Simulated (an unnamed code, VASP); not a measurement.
Two plane-wave programs on TiSi

```
Ti Si
1.0
     6.41875    0.00000    0.00000
     0.00000    3.60553    0.00000
     0.00000    0.00000    4.94480
Ti Si
4 4
Cartesian
  4.3362 0.9014 1.8354
  2.0826 2.7041 3.1094
  5.2920 2.7041 4.3078
  1.1268 0.9014 0.6370
  3.4936 0.9014 4.2233
  2.9251 2.7041 0.7215
  6.1345 2.7041 1.7509
  0.2843 0.9014 3.1939
```

Alike in both runs: functional PBE; dispersion D3(BJ); k mesh 6 × 10 × 8; occupations gaussian, width 0.1 eV; no spin polarisation.

The unnamed code relaxed the structure, and its values are those at the end. VASP's run is a single point on that final structure, the one shown.

```csv
,VASP,unnamed code
version,VASP 6.6.1,unnamed code
potentials or method,"VASP PAW PBE potentials, release 64 (Ti_sv, Si)","scalar-relativistic, plane waves, PAW"
plane-wave cutoff (eV),520,420
valence electrons in the cell,64,64
```

```csv
,VASP,unnamed code,unnamed code less VASP
gap on the k mesh at the Fermi level (eV),none,none,-
pressure (GPa),0.0,0.0,-0.01
rms of the force components (eV/Å),0.004,0.000,-0.0041
```

A gap of «none» marks a metal or a gap that the smearing closes. The functional is the same, so the differences come from potentials, cutoffs and numerics.

Caveats: pairwise dispersion overbinds metals, which lowers pressure and volume.

Run times:

|  | unnamed code | VASP |
| --- | --- | --- |
| wall time | 134 s | not given |
| run on | 4 threads | 1 core |
| processor | not recorded | Intel Xeon 6975P-C (Granite Rapids) |
| launch command | `dft run input.yaml --threads 4 --pin off --max-ram 10240MiB --backend cpu --events-out ev --progress --plain --runs-dir out` | `mpirun -np 1 vasp_std > vasp.out` |

Each run was timed once on a host shared with other jobs, which can slow it. The unnamed code's time covers its whole relaxation, of 6 steps. The unnamed code was a development build.
